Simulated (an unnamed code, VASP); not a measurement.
## Two plane-wave programs on HfH2

```
CELL_PARAMETERS angstrom
-1.77311 1.77311 2.22327
1.77311 -1.77311 2.22327
1.77311 1.77311 -2.22327
ATOMIC_POSITIONS crystal
Hf 0.00000 0.00000 0.00000
H 0.25000 0.75000 0.50000
H 0.75000 0.25000 0.50000
```

Change from the starting cell: volume scaled by 1.06.

Alike in both runs: task single point; functional PBE; k mesh 11 × 11 × 11; occupations fermi-dirac, width 0.05 eV; no spin polarisation.

|  | VASP | unnamed code |
| --- | --- | --- |
| version | VASP 6.6.1 | unnamed code |
| potentials or method | VASP PAW PBE potentials, release 64 (Hf_pv, H) | unnamed-code PAW |
| plane-wave cutoff (eV) | 520 | 420 |
| valence electrons in the cell | 12 | 28 |

The unnamed code gave:

```
gap on the k mesh at the Fermi level (eV)       : none
pressure (GPa)                                  : -8.0
largest component of the traceless stress (GPa) : 0.17
```

**Question.** What did VASP give for the same quantities?

**Answer.** gap on the k mesh at the Fermi level (eV): none; pressure (GPa): -8.7; largest component of the traceless stress (GPa): 0.22.

A gap of «none» marks a metal or a gap that the smearing closes. The functional is the same, so the differences come from potentials, cutoffs and numerics. The two sets of potentials don't hold the same shells in valence.

Spin-orbit coupling is left out, which matters for the levels of Hf.

Cost of the runs:

|  | VASP | unnamed code |
| --- | --- | --- |
| wall time | not given | 1.6 s |
| run on | 1 core | 2 threads |
| processor | AMD EPYC 7R43 (Zen 3) | Arm Neoverse V1 |
| launch command | `mpirun -np 1 vasp_std > vasp.out` | `dft run input.yaml --threads 2 --pin off --max-ram 5120MiB --backend cpu --events-out ev --progress --plain --runs-dir out` |

Each time is that of a single run on a shared host, so it is rough. A time includes anything else that the run computed. The unnamed code was a development build.
